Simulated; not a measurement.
## Computed properties of Mg2PbO4 (Pbam)

All numbers come from an electronic-structure code. Non-magnetic throughout; all numbers are computed.

Mg2PbO4 (Pbam) from a database structure, relaxed with r2SCAN. Space group Pbam (No. 55), orthorhombic; conventional cell a = 5.214 Å, b = 10.158 Å, c = 3.163 Å, 11.97 Å³ an atom. Mg is surrounded by 6 O at 2.00–2.32 Å; Pb is surrounded by 6 O at 2.17 Å; O is surrounded by 4 Mg at 2.09–2.32 Å and 1 Pb at 2.17 Å; O is surrounded by 2 Mg at 2.00–2.15 Å and 2 Pb at 2.17 Å.

```cif
data_structure
_symmetry_space_group_name_H-M 'Pbam'
_symmetry_Int_Tables_number 55
_cell_length_a 5.2135
_cell_length_b 10.1580
_cell_length_c 3.1632
_cell_angle_alpha 90.000
_cell_angle_beta 90.000
_cell_angle_gamma 90.000
_cell_volume 167.52
loop_
_atom_site_label
_atom_site_type_symbol
_atom_site_symmetry_multiplicity
_atom_site_Wyckoff_symbol
_atom_site_fract_x
_atom_site_fract_y
_atom_site_fract_z
_atom_site_occupancy
Mg1 Mg 4 g 0.02064 0.28470 0.00000 1
Pb1 Pb 2 b 0.00000 0.00000 0.50000 1
O1 O 4 h 0.22843 0.82187 0.50000 1
O2 O 4 g 0.21312 0.09759 0.00000 1
```

Relaxed lattice by functional, symmetry kept:
```csv
functional,k mesh,a (Å),b (Å),c (Å),volume (Å³/atom)
PBE,4×2×8,5.286,10.268,3.212,12.45
r2SCAN,4×2×8,5.214,10.158,3.163,11.97
PBEsol,4×2×8,5.236,10.152,3.167,12.02
```

On this one geometry the levels give:
```csv
level,k mesh,gap (eV),kind,edges,least direct gap (eV)
PBE,6×4×8,1.37,indirect,Z → Γ,1.63
PBE+SOC,6×4×8,1.39,indirect,Z → Γ,1.65
r2SCAN,6×4×8,1.77,indirect,Z → Γ,2.08
```
PBE: smearing of 0.02 eV; the others have fixed occupations.
Wave cutoffs: 420 eV, 500 eV (r2SCAN). Run but not listed, since they were read on a mesh alone, on too coarse a mesh, or into states of the vacuum: HSE06, PBE0.

r2SCAN gives an indirect gap of 1.77 eV, from Z to Γ; the least direct gap is 2.08 eV at Γ. Spin-orbit coupling changes the PBE gap by +0.012 eV, to 1.39 eV.

Spin-orbit coupling moves PBE's least or direct gap by up to 0.018 eV, so it can be left out where a tenth of an eV counts. Among these functionals the gap stays indirect.

r2SCAN (ground state on 4×2×6): The clamped-ion dielectric constant comes out as 3.54, 4.39 and 4.28 along x, y and z. Born charges, averaged over directions: Mg +2.16, Pb +3.90, O -2.08 to -2.03 e. The program notes that the ground state's band table doesn't vouch for all the bands that the response reads.

Only the levels marked +SOC include spin-orbit coupling.

Cost: 7 timed runs behind this (inputs of 14 atoms) needed 6.3 to 53 s of wall time each (median 16 s), on one NVIDIA H100 GPU, with 2 threads of AMD EPYC 7R13 (Zen 3). For example: r2SCAN single point, 6.3 s; PBEsol relaxation, 9.1 s; PBE band structure, 11 s; r2SCAN relaxation, 16 s; PBE relaxation, 19 s. Each time covers all that its run computed. The hosts were shared, so the times are rough. The program was a development build.
